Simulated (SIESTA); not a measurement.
The system is CdO.

```
Cd O
1.0
     3.64389    0.00000    0.00000
    -1.82195    3.15571    0.00000
     0.00000    0.00000    5.72849
Cd O
2 2
Cartesian
  0.0000 2.1038 5.7208
  1.8219 1.0519 2.8566
  0.0000 2.1038 2.2126
  1.8219 1.0519 5.0768
```

Measurements of this composition are mostly on another form, of space group No. 225.

Base run:

| Item | Value |
| --- | --- |
| Program | SIESTA 5.4.2 |
| Functional | LDA |
| Potentials or basis | PseudoDojo 0.4 standard (LDA files) |
| Basis | DZP (energy shift 0.003 Ry; two zetas on semicore shells) |
| Grid cutoff | 800 Ry |
| Energy shift | 0.003 Ry |
| k mesh | 8 × 8 × 5 |
| Occupations | fermi-dirac, width 0.05 eV |
| Spin | no spin polarisation |

Its results: band gap on the k mesh none (metal or under the smearing width); pressure -5.2 GPa; largest force 0.004 eV/Å.

Task: The run is repeated on the same cell with these changes: functional from LDA to PBEsol; potentials or basis from PseudoDojo 0.4 standard (LDA files) to PseudoDojo 0.4 standard (PBEsol files). What comes out?

Result: Band gap on the k mesh none (metal or under the smearing width); pressure -1.3 GPa; largest force 0.012 eV/Å.

Caveats: the basis of atomic orbitals isn't converged, which shifts pressures, moduli and gaps.

Wall time of the runs with 4 atoms in the input: LDA single point, 31 s; PBEsol single point, 36 s. They ran on one thread of Arm Neoverse V1. The times give a sense of scale, and aren't a controlled comparison. The hosts were shared with other jobs, which can slow a run.
